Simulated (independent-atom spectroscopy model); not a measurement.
Simulated without chemical shifts from Dirac-Slater cross sections, dipole angular factors and TPP-2M paths; analyser transmission is flat. The TPP-2M gap parameter is set to 0, which shortens the paths if the solid is an insulator. Listed are full shells bound by more than 14 eV, with kinetic energy above 150 eV and area above 1 % of the strongest (a doublet is listed only if both partners pass the cuts on binding and kinetic energy, and then whole if its stronger partner passes 1 %); Auger lines and the 2s levels of N, O and F are left out, and shallow levels are bands in real solids. Conditions: photon energy 1253.6 eV, 54.7° between source and analyser; density 9.637 g/cm³.

Q: Which composition gives this spectrum?

```
binding energy (eV)  relative intensity
               14.2                20.7
               15.9                16.3
               29.9                 2.6
               32.1                16.3
               33.3                11.3
               38.0                 1.2
               64.2                 1.3
               95.6                21.4
              153.2                 6.0
              211.5                30.7
              220.0                20.9
              380.7                14.1
              438.2                 5.3
              528.2               100.0
              537.5                68.2
              538.0                 4.4
              766.4                38.3
              812.7                16.9
              940.0                 9.7
```

In this model the signal per atom, relative to the largest, is 0.614 for the peak at 211.5, 1.00 for the peak at 528.2.

A. HfSb
B. Hf₃Sb
C. Hf₂Sb
D. HfSb₂

A: D. Assignments: 14.2 Hf 4f7/2, 15.9 Hf 4f5/2, 29.9 Hf 5p3/2, 32.1 Sb 4d5/2, 33.3 Sb 4d3/2, 38.0 Hf 5p1/2, 64.2 Hf 5s, 95.6 Sb 4p, 153.2 Sb 4s, 211.5 Hf 4d5/2, 220.0 Hf 4d3/2, 380.7 Hf 4p3/2, 438.2 Hf 4p1/2, 528.2 Sb 3d5/2, 537.5 Sb 3d3/2, 538.0 Hf 4s, 766.4 Sb 3p3/2, 812.7 Sb 3p1/2, 940.0 Sb 3s. Intensity over signal per atom gives Hf 30.7/0.614 ≈ 50, Sb 100.0/1.00 ≈ 100, in the ratio 1 : 2.
